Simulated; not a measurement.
## InF₃ from LDA upwards

Start: a database entry of this compound, its volume slightly rescaled.

```
CELL_PARAMETERS angstrom
1.41912 -4.43999 0.00000
0.00000 2.44678 -3.96745
6.23614 4.43999 0.00000
ATOMIC_POSITIONS crystal
F 0.83330 0.75000 0.75000
F 0.25000 0.33330 0.75000
F 0.66670 0.16670 0.75000
F 0.16670 0.25000 0.25000
F 0.75000 0.66670 0.25000
F 0.33330 0.83330 0.25000
In 0.00000 0.00000 0.00000
In 0.50000 0.50000 0.50000
```

Atoms and cell were relaxed at zero pressure with plane-wave PAW DFT (one set of PAW datasets, made under PBE, for all functionals; 420 eV, r2SCAN 500 eV; 6×6×6 Γ-centred mesh, fermi-dirac occupations of width 0.020 eV; no spin polarisation, no spin-orbit coupling, no dispersion correction), keeping the symmetry (R-3c, No. 167).

Q: How do the functionals compare?

A: The relaxed conventional cells:

| functional | a (Å) | c (Å) | volume (Å³/atom) | formation energy (eV/atom) |
| --- | --- | --- | --- | --- |
| LDA | 5.076 | 14.579 | 13.56 | -2.680 |
| PBEsol | 5.396 | 14.501 | 15.24 | -2.497 |
| PBE | 5.580 | 14.589 | 16.39 | -2.493 |
| r2SCAN | 5.298 | 14.601 | 14.79 | -2.805 |

LDA gives the smallest volume and PBE the largest, 20.9 % more, the usual order, since LDA overbinds and PBE's gradient terms loosen the lattice. PBEsol lies 12.4 % and r2SCAN 9.1 % over LDA. The axis a stretches most from LDA to PBE (9.9 %), so it is the softest direction. The formation energies span 0.31 eV an atom, lowest under r2SCAN.

Caveats: each relaxation keeps the start's symmetry, so a distorted cell may lie lower; computed cells are at 0 K with fixed nuclei; formation energies are at zero smearing against the elements' usual phases under the same functional, gases as free molecules, uncorrected.

Time and hardware: 5 timed runs behind this (inputs of 8 atoms) needed 87 s to 5.2 min of wall time each (median 4 min), on 2 threads of Arm Neoverse N1. Launch command: `dft run input.yaml --threads 2 --pin off --max-ram 5632MiB --backend cpu --events-out ev --progress --plain --runs-dir out`. The hosts were shared with other jobs. The program was a development build.
